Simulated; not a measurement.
The system is YCrO4.

```
Y Cr O
1.0
    -3.55600    3.55600    3.12550
     3.55600   -3.55600    3.12550
     3.55600    3.55600   -3.12550
Y Cr O
2 2 8
Cartesian
  0.0000 3.5560 1.5628
  0.0000 0.0000 0.0000
  3.5560 0.0000 1.5628
  0.0000 0.0000 3.1255
  1.2944 0.0000 4.1757
  3.5560 1.2944 2.6129
  2.2616 3.5560 1.0502
  3.5560 -1.2944 2.6129
  4.8504 0.0000 0.5126
  3.5560 2.2616 -1.0502
  2.2616 0.0000 0.5126
  0.0000 1.2944 2.0753
```

Base run:

| Quantity | Value |
| --- | --- |
| Program | unnamed code |
| Functional | LDA |
| Potentials or basis | all-electron LAPW, scalar-relativistic |
| Cutoff | 542 eV (chosen from the basis error) |
| Basis error allowed | 0.002 eV/atom |
| k mesh | 6 × 6 × 6 |
| Occupations | fermi-dirac, width 0.05 eV |
| Spin | collinear spin, ferromagnetic start |
| Starting moments | [0.0, 0.0, 3.0, 3.0, 0.0, 0.0, 0.0, 0.0, 0.0, 0.0, 0.0, 0.0] μB |

Its results: pressure -3.6 GPa; net moment 1.90 μB per cell; site moments Y +0.01; Cr +0.74; O +0.01 μB; largest force 1.067 eV/Å.

**Question.** After a change of settings the same cell gave: pressure 2.9 GPa; net moment 2.00 μB per cell; site moments Y +0.01; Cr +0.87; O -0.00 μB; largest force 1.271 eV/Å. Which change was it?
A. functional from LDA to PBEsol
B. functional from LDA to PBE; basis error allowed from 0.002 eV/atom to 0.001 eV/atom
C. functional from LDA to r2SCAN

**Answer.** C.

Caveats: only a ferromagnetic start was run, and an antiferromagnetic order may lie lower in energy; forces of over 1 eV/Å show positions far from the minimum, so gaps and moduli don't describe the material at rest.

Wall time of the runs with 12 atoms in the input: PBE single point, 83 s; PBEsol band structure, 2.1 min; LDA band structure, 2.2 min; r2SCAN band structure, 11 min. They ran on 8 threads of Intel Xeon 6975P-C (Granite Rapids) or Intel Xeon Platinum 8488C (Sapphire Rapids). Launch command: `dft run input.yaml --threads 8 --pin off --max-ram 28672MiB --backend cpu --events-out ev --progress --plain --runs-dir out`. This isn't a like-for-like benchmark. The hosts were shared with other jobs. The program was a development build.
